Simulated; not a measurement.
**³³S fingerprints of the forms of SnS**

All values are calculated (DFT, PBE, plane waves and PAW, scalar-relativistic, 420 eV cutoff), not measured. Q(³³S) = -69.40 mb, I = 3/2. The cells come from the COD, with the atoms relaxed (PBE, cell held). Spin–orbit coupling is left out.

Task: A calculated ³³S parameter set reads: no gradient. Which structure does it belong to?
A.
SnS
Space group Fm-3m (No. 225); a = 5.8000 Å.

```csv
site,Wyckoff,site symmetry,x,y,z
Sn,4b,m-3m,0.5000,0.5000,0.5000
S,4a,m-3m,0.0000,0.0000,0.0000
```
B.
SnS
Space group Pnma (No. 62); a = 11.3200, b = 4.0500, c = 4.2420 Å.

```
site  Wyckoff  site symmetry       x       y       z
  Sn       4c            .m.  0.1204  0.2500  0.1080
   S       4c            .m.  0.8517  0.2500  0.4769
```

Result: A. SnS in Fm-3m gives no gradient; there S has 6 Sn at 2.90 Å. SnS in Pnma gives |C_Q| = 4.80 MHz, η = 0.08; there S has 3 Sn at 2.64–2.70 Å; also 2 Sn at 3.22 Å.

In SnS (Pnma) small gradients can still move by 0.1 × 10²¹ V/m² or more with the k-mesh.

Of two timed runs behind this (inputs of 2 to 8 atoms), the shorter took 2.6 s of wall time and the longer 2.2 min, on one thread of Intel Xeon Platinum 8488C (Sapphire Rapids). The hosts were shared, and the program was a development build.
